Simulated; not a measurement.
Set up this calculation, as the native input.

```yaml
Task: band structure
Functional: r2SCAN
Potentials_or_basis: all-electron LAPW, scalar-relativistic
Cutoff: 316 eV (chosen from the basis error)
Basis_error_allowed: 0.001 eV/atom
k_mesh: 13 × 13 × 13
Occupations: fermi-dirac, width 0.05 eV
Spin: collinear spin, ferromagnetic start
Starting_moments: "[3.0] μB"
```

The system is Fe.

```
CELL_PARAMETERS angstrom
0.00000 1.94174 1.96511
1.49844 0.00000 1.96511
1.49844 1.94174 0.00000
ATOMIC_POSITIONS crystal
Fe 0.00000 0.00000 0.00000
```

One way to write it, as run:

input.yaml

```yaml
crystal:
  lattice:
    - [0.0, 1.9417396906, 1.9651051623]
    - [1.4984397099, 0.0, 1.9651051623]
    - [1.4984397099, 1.9417396906, 0.0]
  atoms:
    - { symbol: Fe, position: [0.0, 0.0, 0.0], spin: 3.0 }
kpoints:
  mp_grid: { grid: [13, 13, 13] }
  band_path:
    path:
      - [0.0, 0.0, 0.0]
      - [0.5, 0.0, 0.5]
      - [0.5, 0.246480624, 0.746480624]
      - [0.0742892414, 0.5, 0.5742892414]
      - [0.0, 0.5, 0.5]
      - [0.0, 0.0, 0.0]
      - [0.5, 0.5, 0.0]
      - [0.9257107586, 0.5, 0.4257107586]
    npoints: 10
scf:
  occupations: { method: fermi_dirac, width: 0.05 }
hamiltonian:
  xc: r2scan
  pseudopotentials: { kind: all_electron, lapw: { basis_error: 0.001 } }
magnetization:
  spin_polarized: true
output:
  forces: true
  stress: true
  eigenvalues: true
```

Potentials or basis: all-electron LAPW, scalar-relativistic.

Command:

```sh
$ dft run input.yaml --threads 2 --pin off --max-ram 6144MiB --backend cpu --events-out ev --progress --plain --runs-dir out
```

Results of the run:

The pressure is 6.5 GPa. The band gap along the path is none (metal or under the smearing width), the net moment is 2.64 μB per cell and the absolute moment is 2.94 μB per cell. The site moments are Fe +2.77 μB.

Run time: 54 s on 2 threads of AMD EPYC 7R43 64-Core Processor (Zen 3), with other jobs on the host, peak memory 0.69 GiB.
